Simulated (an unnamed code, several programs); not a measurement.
NaCl (started from an entry of an open crystallographic database), relaxed with r2SCAN in the unnamed code (plane waves, PAW): the symmetry is Fm-3m (No. 225, cubic); a = 5.605 Å in the conventional setting, 22.02 Å³ an atom. Na is surrounded by 6 Cl at 2.80 Å; Cl is surrounded by 6 Na at 2.80 Å. The cell was then scaled with its shape and fractional coordinates held. (Simulation; spin polarisation is off.)

```csv
V (Å³/atom),E (meV/atom)
20.695,7.99
21.356,1.96
22.016,0.00
23.337,5.82
```

(1) Pass a cubic E = c₀ + c₁u + c₂u² + c₃u³, with u = V − 21.851 Å³, through these points.

(2) Where is the minimum, and what bulk modulus follows?

(3) Predict the energy and the pressure at the withheld volume, 22.677 Å³.

Answers

(1) c₀ = 0.14, c₁ = -1.539, c₂ = 4.132, c₃ = -0.3538 (meV and Å³).

(2) dE/du = 0 at u = +0.191, so V₀ = 22.04 Å³. B = V₀ d²E/dV² = 22.04 × (2c₂ + 6c₃u) = 22.04 × 7.859 = 173 meV/Å³, and 1 meV/Å³ is 0.16022 GPa: 28 GPa. A third-order Birch-Murnaghan fit to all five points gives 22.05 Å³ and 27 GPa.

(3) With u = +0.826: E ≈ 1.49 meV and P = −dE/dV ≈ -0.73 GPa. The run gives 1.46 meV and, from its stress, -0.73 GPa.

Run times: 5 of the runs behind this (r2SCAN single point; inputs of 2 atoms) took 1.1 to 1.5 s of wall time each (median 1.1 s), on 2 threads of Arm Neoverse V1. Launch command: `dft run input.yaml --threads 2 --pin off --max-ram 2764MiB --backend cpu --events-out ev --progress --plain --runs-dir out`. The hosts were shared with other jobs. The unnamed code was a development build.
